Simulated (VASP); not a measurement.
## CuO (Tenorite): equation of state with PBEsol

The system is CuO (Tenorite).

```
CELL_PARAMETERS angstrom
2.34185 -1.71130 0.00000
2.34185 1.71130 0.00000
-0.85003 0.00000 5.05787
ATOMIC_POSITIONS crystal
Cu 0.50000 0.00000 0.50000
Cu 0.00000 0.50000 0.00000
O 0.41840 0.58160 0.75000
O 0.58160 0.41840 0.25000
```

```
Program             : VASP 6.6.1
Task                : equation of state
Functional          : PBEsol
Potentials or basis : VASP PAW PBE potentials, release 64 (Cu, O)
Cutoff              : 520 eV
k mesh              : 10 × 10 × 5
Occupations         : fermi-dirac, width 0.05 eV
Spin                : no spin polarisation
```

| Item | Value |
| --- | --- |
| Equilibrium volume | 10.03 Å³/atom |
| Bulk modulus at fixed shape and positions | 185 GPa |
| Pressure derivative of the bulk modulus | 4.7 |

Energy against volume, from the lowest point:
| volume (Å³/atom) | energy (meV/atom) |
| --- | --- |
| 9.527 | 15.68 |
| 9.730 | 5.04 |
| 9.932 | 0.01 |
| 10.135 | 0.00 |
| 10.338 | 4.44 |
| 10.540 | 12.86 |
| 10.743 | 24.83 |

All runs of the series together: 10 min on 1 thread of AMD EPYC 9R45 (Zen 5), with other jobs on the host.

Caveat: the cell was scaled at fixed shape and fractional positions, which overstates the stiffness of a crystal with free parameters, most of all of layers and chains; the PAW data sets were made with another functional, which shifts forces and pressure a little; the run has no spin polarisation.
